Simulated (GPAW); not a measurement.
Crystal: Zn.

```xyz
1
Lattice="2.5404 0.0000 0.0000 -0.7556 2.4729 0.0000 -0.7406 -1.1635 2.4371" Properties=species:S:1:pos:R:3 pbc="T T T"
Zn    0.0000    0.0000    0.0000
```

The cell isn't the ideal one: cell sheared at random, sigma 0.06, atoms nudged by 0.01 Å.

* Program: GPAW 26.7.0
* Task: relaxation of cell and atoms
* Functional: PW91
* Dispersion: D4
* Potentials or basis: PAW data sets generated in the run's folder for this functional
* Cutoff: 600 eV
* Basis: pw
* k mesh: 7 × 7 × 7
* Occupations: fermi-dirac, width 0.05 eV
* Spin: no spin polarisation

At the start: pressure -0.9 GPa; volume 15.31 Å³/atom.

Q: Where does the relaxation end?

A: Over 21 steps the energy falls by 116.5 meV/atom and the volume is 14.71 Å³/atom (-3.9 %); space group Immm (No. 71, to 0.05 Å).

Step by step:
| step | energy change (eV) | largest force (eV/Å) | pressure (GPa) | volume (Å³) |
| --- | --- | --- | --- | --- |
| 1 | 0.0000 | 0.0000 | -0.95 | 15.31 |
| 2 | -0.0048 | 0.0000 | -0.93 | 15.25 |
| 3 | -0.0206 | 0.0000 | -0.82 | 14.91 |
| 4 | -0.0431 | 0.0000 | 3.05 | 14.11 |
| 5 | -0.0457 | 0.0000 | 0.91 | 14.46 |
| 6 | -0.0464 | 0.0000 | 0.56 | 14.52 |
| 7 | -0.0480 | 0.0000 | -0.11 | 14.66 |
| 8 | 0.0001 | 0.0000 | -3.08 | 16.55 |
| 9 | -0.0544 | 0.0000 | -1.01 | 14.96 |
| 10 | -0.0642 | 0.0000 | -2.62 | 15.25 |
| 11 | 0.1032 | 0.0000 | -6.14 | 19.12 |
| 12 | -0.0938 | 0.0000 | -4.95 | 15.74 |
| 13 | -0.1025 | 0.0000 | -1.43 | 14.89 |
| 14 | -0.1101 | 0.0000 | -0.60 | 14.83 |
| 15 | -0.1110 | 0.0000 | -0.70 | 14.84 |
| 16 | -0.1081 | 0.0000 | -0.84 | 14.86 |
| 17 | -0.1160 | 0.0000 | -0.34 | 14.78 |
| 18 | -0.1162 | 0.0000 | -0.09 | 14.73 |
| 19 | -0.1164 | 0.0000 | 0.18 | 14.69 |
| 20 | -0.1165 | 0.0000 | 0.16 | 14.69 |
| 21 | -0.1165 | 0.0000 | 0.05 | 14.71 |

Final structure:
```xyz
1
Lattice="2.6884 -0.3598 -0.0546 -1.1452 2.4558 -0.0028 -0.6894 -1.0429 2.4036" Properties=species:S:1:pos:R:3 pbc="T T T"
Zn    0.0000    0.0000    0.0000
```

Caveat: the k mesh is coarse (spacing up to 0.40 Å⁻¹), so the values aren't converged; the real-space grid changes only in steps as the cell moves; pairwise dispersion overbinds metals, which lowers pressure and volume.

The PW91+D4 cell relaxation behind this took 6.2 min of wall time on one thread of Arm Neoverse V1. The host was shared with other jobs.
